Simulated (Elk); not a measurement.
Crystal: LiF (Griceite).

```
CELL_PARAMETERS angstrom
0.00000 2.01400 2.01400
2.01400 0.00000 2.01400
2.01400 2.01400 0.00000
ATOMIC_POSITIONS crystal
F 0.50000 0.50000 0.50000
Li 0.00000 0.00000 0.00000
```

Program: Elk 11.2.3 (patched build). Alike in all runs: no spin polarisation; cell as given; k mesh 11 × 11 × 11; smearing fermi-dirac 0.05 eV.

Order these runs on this cell by their band gap on the k mesh, lowest first.
A. level TB-mBJ; potentials or basis APW+lo; tasks [0, 21]; muffin-tin radii F 1.91, Li 1.72 bohr; gmaxvr 14; lmaxapw 9; rgkmax 8
B. level PBE; potentials or basis APW+lo converged; tasks [0, 33, 43, 53]; muffin-tin radii F 1.87, Li 1.68 bohr; gmaxvr 20; lmaxapw 10; nxlo 2; rgkmax 10
C. level LDA; potentials or basis APW+lo; tasks [0, 21]; muffin-tin radii F 1.91, Li 1.72 bohr; gmaxvr 14; lmaxapw 9; rgkmax 8

C (8.82 eV), B (9.07 eV), A (12.69 eV).

Caveats: an odd mesh through Γ misses points on the zone boundary, where band edges often lie (some runs); this is a model potential without an energy functional, so only levels have meaning (some runs).

Not every run made on this cell is shown here.

Wall-clock times with 2 atoms in the input: LDA band structure, 4.8 s on 4 threads of Arm Neoverse V1; PBE single point, 16 s on 4 threads of AMD EPYC 9R14 (Zen 4); TB-mBJ band structure, 37 s on 4 threads of Arm Neoverse V1. Launch command: `OMP_NUM_THREADS=4 elk`. This isn't a like-for-like benchmark. The hosts were shared with other jobs, which can slow a run.
